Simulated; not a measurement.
The system is Ti2FeS4 (Heideite).

```xyz
7
Lattice="6.6698 -1.7185 0.0000 6.6698 1.7185 0.0000 -2.6473 0.0000 5.3320" Properties=species:S:1:pos:R:3 pbc="T T T"
Fe    0.0000    0.0000    0.0000
Ti    8.0192    0.0000    3.9990
Ti    2.6731    0.0000    1.3330
S     0.4541    0.0000    2.4438
S    10.2382    0.0000    2.8882
S     5.8002    0.0000    5.1098
S     4.8920    0.0000    0.2222
```

| Item | Value |
| --- | --- |
| Program | unnamed code |
| Task | single point |
| Functional | PBEsol |
| Potentials or basis | built-in PAW |
| Cutoff | 420 eV (not typed: the program's choice for these potentials) |
| k mesh | 8 × 8 × 5 |
| Occupations | fermi-dirac, width 0.05 eV |
| Spin | collinear spin, ferromagnetic start |
| Starting moments | [3.0, 1.0, 1.0, 0.0, 0.0, 0.0, 0.0] μB |

On this cell: pressure -9.3 GPa; largest force 0.634 eV/Å; net moment 2.40 μB per cell; site moments Fe +2.78; Ti -0.25; S +0.04, +0.05 μB; band gap on the k mesh none (metal or under the smearing width).

The same run follows on a disturbed copy (atoms moved at random, drawn with an rms of 0.05 Å):

```xyz
7
Lattice="6.6698 -1.7185 0.0000 6.6698 1.7185 0.0000 -2.6473 0.0000 5.3320" Properties=species:S:1:pos:R:3 pbc="T T T"
Fe    0.0182   -0.0200    0.0226
Ti    8.0430   -0.0214    3.9842
Ti    2.6571   -0.0371    1.3979
S     0.4771   -0.0075    2.4676
S    10.2404   -0.0189    2.8964
S     5.8328    0.0435    5.0822
S     4.9271    0.0425    0.2175
```

Q: What does the disturbed cell give?

A: The energy (extrapolated to zero smearing) moves by -0.4 meV/atom; pressure -8.9 GPa; largest force 0.523 eV/Å; net moment 2.42 μB per cell; site moments Fe +2.77; Ti -0.23, -0.24; S +0.03, +0.05 μB; band gap on the k mesh none (metal or under the smearing width).

Forces in eV/Å, atoms in the order of the input:
```
Fe   0.043  0.066 -0.066
Ti   0.104  0.185 -0.340
Ti   0.161  0.224  0.150
S    0.208  0.022 -0.337
S   -0.230  0.063  0.138
S   -0.171 -0.263  0.419
S   -0.116 -0.298  0.037
```

Stress tensor (GPa, compression positive):
```
-8.84  0.10 -1.43
 0.10 -8.80 -0.03
-1.43 -0.03 -9.02
```

Caveats: the cell's inner coordinates are idealised or old, which leaves forces on the atoms; a cell with one magnetic atom can't hold antiferromagnetic order, which such compounds often take; the PAW data sets come from PBE, with cores solved anew for the run's functional, which leaves a small shift of forces and pressure; the starting moments weren't kept.

Of two timed runs behind this (PBEsol single point; inputs of 7 atoms), the shorter took 42 s of wall time and the longer 82 s, on 4 threads of Intel Xeon Platinum 8259CL (Skylake/Cascade Lake). Launch command: `dft run input.yaml --threads 4 --pin off --max-ram 11264MiB --backend cpu --events-out ev --progress --plain --runs-dir out`. The hosts were shared, and the program was a development build.
